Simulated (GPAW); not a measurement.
Set up this calculation in GPAW 26.7.0, as an ASE script.

```yaml
Task: band structure
Functional: r2SCAN
Potentials_or_basis: GPAW PAW data sets (gpaw-data 1.2.1)
Cutoff: 800 eV
Basis: pw
k_mesh: 5 × 5 × 5
Occupations: fermi-dirac, width 0.05 eV
Spin: no spin polarisation
Maxiter: 150
Band_path: GXYSGZS1NPY1Z,XP
Band_points: 60
```

Crystal: SiO2.

```
CELL_PARAMETERS angstrom
-2.47729 2.47729 3.65567
2.47729 -2.47729 3.65567
2.47729 2.47729 -3.65567
ATOMIC_POSITIONS crystal
Si 0.75000 0.25000 0.50000
Si 0.00000 0.00000 0.00000
O 0.87500 0.02821 0.65321
O 0.77821 0.12500 0.15321
O 0.97179 0.62500 0.84679
O 0.37500 0.22179 0.34679
```

The cell comes from a database or a generator and needn't be the stable form of this composition.

The input as run:

run.py

```python
from ase import Atoms
from ase.dft.bandgap import bandgap
from ase.io import write
from ase.units import GPa
from gpaw import GPAW, PW

atoms = Atoms(['Si', 'Si', 'O', 'O', 'O', 'O'],
              cell=[[-2.4772904627, 2.4772904627, 3.6556712422],
                    [2.4772904627, -2.4772904627, 3.6556712422],
                    [2.4772904627, 2.4772904627, -3.6556712422]],
              scaled_positions=[[0.75, 0.25, 0.5],
                                [0.0, 0.0, 0.0],
                                [0.875, 0.02821387, 0.65321387],
                                [0.77821387, 0.125, 0.15321387],
                                [0.97178613, 0.625, 0.84678613],
                                [0.375, 0.22178613, 0.34678613]],
              pbc=True)

calc = GPAW(mode=PW(800),
            xc='MGGA_X_R2SCAN+MGGA_C_R2SCAN',
            kpts={'size': (5, 5, 5), 'gamma': True},
            occupations={'name': 'fermi-dirac', 'width': 0.05},
            nbands=30,
            convergence={'density': 1e-05, 'energy': 1e-05},
            maxiter=150,
            txt='gpaw.txt')
atoms.calc = calc
energy = atoms.get_potential_energy()
forces = atoms.get_forces()
stress = atoms.get_stress()
calc.write('gs.gpw')
write('result.traj', atoms)
print(f'Energy: {energy:.6f} eV')
print('Forces (eV/A):')
print(forces.round(4))
print('Stress (GPa):', (stress / GPa).round(3))
print('Fermi level:', round(calc.get_fermi_level(), 4), 'eV')
print(f'Gap: {bandgap(calc)[0]:.4f} eV, direct: {bandgap(calc, direct=True)[0]:.4f} eV')

path = atoms.cell.bandpath('GXYSGZS1NPY1Z,XP', npoints=60, eps=1e-4)
bs_calc = calc.fixed_density(kpts=path, symmetry='off', nbands=48,
                             convergence={'bands': 'CBM+6.0', 'eigenstates': 1e-6}, txt='bands.txt')
bs = bs_calc.band_structure()
bs.write('bs.json')
print(f'Gap on the path: {bandgap(bs_calc)[0]:.4f} eV')
```

Potentials or basis: GPAW PAW data sets (gpaw-data 1.2.1), pw.

Command:

```sh
$ OMP_NUM_THREADS=1 python run.py
```

It gave:

```
Pressure                : 2.8 GPa
Largest force           : 0.229 eV/Å
Band gap on the k mesh  : 6.60 eV, direct
Band gap along the path : 6.60 eV, direct
```

Caveat: the k mesh is coarse; the PAW data sets were made with another functional, which shifts forces and pressure a little.

Wall time 13 min on 1 thread of Arm Neoverse V1, with other jobs on the host, peak memory 0.63 GiB.
